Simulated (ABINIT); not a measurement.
The system is TaAl3.

```
Ta Al
1.0
    -1.92060    1.92060    4.27010
     1.92060   -1.92060    4.27010
     1.92060    1.92060   -4.27010
Ta Al
1 3
Direct
  0.50000 0.50000 0.00000
  0.25000 0.75000 0.50000
  0.75000 0.25000 0.50000
  0.00000 0.00000 0.00000
```

* Program: ABINIT 10.8.3 (patched build)
* Task: single point
* Functional: PBEsol
* Potentials or basis: PseudoDojo NC SR PBEsol v0.4.1 standard
* Cutoff: 789 eV
* k mesh: 10 × 10 × 10
* Occupations: fermi-dirac, width 0.05 eV
* Spin: no spin polarisation

On this cell: pressure -1.5 GPa; largest force under 0.003 eV/Å; band gap on the k mesh none (metal or under the smearing width).

The same run follows on a disturbed copy (atoms moved at random, drawn with an rms of 0.05 Å):

```
Ta Al
1.0
    -1.92060    1.92060    4.27010
     1.92060   -1.92060    4.27010
     1.92060    1.92060   -4.27010
Ta Al
1 3
Direct
  0.49611 0.48527 0.99469
  0.25362 0.74723 0.50287
  0.74485 0.26540 0.51479
  0.98607 0.99450 0.99078
```

Question: What changes?

Answer: The energy (extrapolated to zero smearing) moves by +13.2 meV/atom; pressure -1.1 GPa; largest force 0.737 eV/Å; band gap on the k mesh none (metal or under the smearing width).

Forces on the atoms (eV/Å):
```
Ta   0.509 -0.387  0.368
Al   0.283 -0.210 -0.313
Al  -0.635  0.172 -0.205
Al  -0.157  0.425  0.150
```

Stress tensor (GPa, compression positive):
```
-1.00 -0.25  0.56
-0.25 -1.04  0.19
 0.56  0.19 -1.39
```

Time and hardware: of two timed runs behind this (PBEsol single point; inputs of 4 atoms), the shorter needed 53 s of wall time and the longer 4.4 min, on 4 MPI ranks of Arm Neoverse V2. Launch command: `mpirun --bind-to none -np 4 abinit run.abi > log 2>&1`. The hosts were shared with other jobs.
